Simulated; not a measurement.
Space group Fm-3m (No. 225). a = 5.565 Å, b = 5.565 Å, c = 5.565 Å, α = 90.00°, β = 90.00°, γ = 90.00°
```tsv
atom	site	symmetry	x	y	z
Mn	4b	m-3m	0.5000	0.0000	0.0000
Mn	8c	-43m	0.2500	0.7500	0.7500
Si	4a	m-3m	0.0000	0.0000	0.0000
```

Equation of state of this Mn$_{3}$Si structure (not necessarily the ground state), with shape and atoms relaxed at each volume where symmetry leaves them free. It has no gap at any of these volumes. Theory: DFT PBEsol, scalar-relativistic, plane waves, PAW.

Cutoff 420 eV; k points 14×14×14 on the computed 4-atom cell (Γ-centred); Gaussian smearing, width 0.10 eV; collinear spin.

```
V (Å³/atom) E − E(largest V) (meV/atom) P (GPa)
      9.476                        76.43    39.49
      9.799                        10.35    26.58
     10.123                       -32.34    16.02
     10.446                       -55.94     7.32
     10.769                       -63.33    -0.05
     11.092                       -57.09    -6.27
     11.415                       -39.27   -11.61
     11.846                         0.00   -17.65
```

Fit a third-order Birch–Murnaghan equation to E(V).

V0 = 10.77 Å³/atom, B0 = 226 GPa, B0' = 4.6.

Wall-clock times with 4 atoms in the input, where recorded: PBEsol single point (4 runs), 16 to 17 s each on one thread of Intel Xeon 6975P-C (Granite Rapids); PBEsol cell relaxation, 67 s on one thread of Arm Neoverse V2. This isn't a like-for-like benchmark. The hosts were shared, so the times are rough. The program was a development build.
